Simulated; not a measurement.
# InS: course of a relaxation

Method: DFT PBE+D3(BJ), scalar-relativistic, plane waves, PAW. Settings: 420 eV cutoff, 8×8×8 k-mesh, Gaussian smearing of 0.02 eV, no spin polarisation.

What was changed in InSe: Se → S on all its sites, cell and atoms relaxed.

Command:

```bash
dft run input.yaml --threads 1 --pin off --max-ram 2560MiB --backend cpu --events-out ev --progress --plain --runs-dir out
```

Input:

```yaml
crystal:
  lattice:
    - [5.8252728954, -1.9842214333, 0.0377420954]
    - [5.8252728954, 1.9842214333, 0.0377420954]
    - [-1.5604728903, 0.0, 4.0035566352]
  atoms:
    - { symbol: In, position: [0.8827999241, 0.8827999241, 0.0149162368] }
    - { symbol: In, position: [0.1172000759, 0.1172000759, 0.9850837632] }
    - { symbol: S, position: [0.6554317879, 0.6554317879, 0.6436143797] }
    - { symbol: S, position: [0.3445682121, 0.3445682121, 0.3563856203] }
basis:
  ecutwfc: 420
kpoints:
  mp_grid: { grid: [8, 8, 8] }
hamiltonian:
  xc: pbe
  dispersion: d3bj
scf:
  occupations: { method: gaussian, width: 0.02 }
output:
  forces: true
  stress: true
  eigenvalues: true
  write_density: true
  write_potential: true
  elf: true
  volumetric_format: npy
relax:
  adjacent_minimum: "off"
  f_tol: 0.01
  max_steps: 60
  cell: { stress_tol: 0.1 }
```

F is the free energy. Steps run on the plane waves of an earlier cell, but the last one, and at times one on the way, on a freshly chosen basis, so a repeated geometry can differ a little in energy.

Steps:

| step | F − F(1) (eV) | largest force component (eV/Å) | V (Å³/atom) | P (GPa) |
| --- | --- | --- | --- | --- |
| 1 | 0.0000 | 0.018 | 23.196 | -0.06 |
| 2 | -0.0003 | 0.037 | 23.113 | 0.08 |
| 3 | -0.0003 | 0.045 | 23.090 | 0.08 |
| 4 | -0.0008 | 0.007 | 23.088 | 0.04 |
| 5 | -0.0009 | 0.036 | 23.012 | -0.13 |
| 6 | -0.0012 | 0.003 | 23.010 | -0.02 |
| 7 | -0.0011 | 0.003 | 23.010 | -0.02 |

Relaxed structure:

```cif
data_structure
_symmetry_space_group_name_H-M 'P 1'
_symmetry_Int_Tables_number 1
_cell_length_a 6.1725
_cell_length_b 6.1725
_cell_length_c 4.2467
_cell_angle_alpha 109.804
_cell_angle_beta 109.804
_cell_angle_gamma 37.530
_cell_volume 92.04
loop_
_atom_site_label
_atom_site_type_symbol
_atom_site_fract_x
_atom_site_fract_y
_atom_site_fract_z
_atom_site_occupancy
In1 In 0.88189 0.88189 0.00522 1
In2 In 0.11811 0.11811 0.99478 1
S1 S 0.65418 0.65418 0.64258 1
S2 S 0.34582 0.34582 0.35742 1
```

It takes space group C2/m (No. 12, monoclinic). The conventional cell has a = 11.689 Å, b = 3.971 Å, c = 4.247 Å, α = 90.00°, β = 110.97°, γ = 90.00°. In (site symmetry m) is surrounded by 3 S at 2.55 to 2.61 Å and 1 In at 2.78 Å. Around S (site symmetry m) lie 3 In at 2.55 to 2.61 Å.

The run converged. It took 82 s on 1 thread of Intel(R) Xeon(R) Platinum 8488C (Sapphire Rapids), with other jobs on the host, peak memory 0.63 GiB.